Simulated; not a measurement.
**TlBiS2, one cell by several methods**

```
Tl Bi S
1.0
     2.09443    1.23146    7.30685
    -2.00967    1.21094    7.28633
     0.02461   -2.33305    7.27882
Tl Bi S
1 1 2
Direct
  0.50000 0.50000 0.50000
  0.00000 0.00000 0.00000
  0.26240 0.26240 0.26240
  0.73760 0.73760 0.73760
```

Atom numbers follow the list: Tl1, Bi2, S3, S4.

The geometry is COD entry 2209681, unchecked; take it as a test cell. The listed cell was then made from it by scaling, straining or moving an atom.

Spin–orbit coupling is left out, though it moves levels of the heavy atoms by tenths of an eV or more.

Methods: DFT, PBEsol, PAW with the program's default frozen-core files, scalar-relativistic; DFT, PBEsol, all-electron LAPW, scalar-relativistic.

For PAW: a Γ-centred 8×8×8 k mesh, Fermi–Dirac smearing of 0.03 eV, cutoff 420 eV, no spin polarisation; the PAW files were made with PBE, and the program remakes their frozen cores for this functional. LAPW targets a basis error of 1 meV/atom. The runs share mesh, smearing and spin set-up. Plane-wave (PAW) pressures include the program's estimate of the Pulay term.

Stress and pressure are positive in compression.

The change that made this cell: equal xy, yz and zx engineering shear strains of +1 %.

PAW results:

```csv
quantity,PAW
pressure (GPa),-0.58
stress xx (GPa),-0.82
stress yy (GPa),-0.37
stress zz (GPa),-0.54
stress yz (GPa),-0.47
stress xz (GPa),-0.69
stress xy (GPa),-0.56
"force on S3, x (eV/Å)",0.085
band gap (eV),0.245
```

(1) What does all-electron LAPW give for the same quantities?

Results:

(1) 
| quantity | LAPW |
| --- | --- |
| pressure (GPa) | -0.56 |
| stress xx (GPa) | -0.81 |
| stress yy (GPa) | -0.35 |
| stress zz (GPa) | -0.52 |
| stress yz (GPa) | -0.47 |
| stress xz (GPa) | -0.69 |
| stress xy (GPa) | -0.56 |
| force on S3, x (eV/Å) | 0.085 |
| band gap (eV) | 0.245 |

Of two timed runs behind this (inputs of 4 atoms), the shorter took 45 s of wall time and the longer 5.3 min, on one thread of Intel Xeon Platinum 8259CL (Skylake/Cascade Lake). Launch command: `dft run input.yaml --threads 1 --pin off --max-ram 4096MiB --backend cpu --events-out ev --progress --plain --runs-dir out`. The hosts were shared with other jobs. The program was a development build.
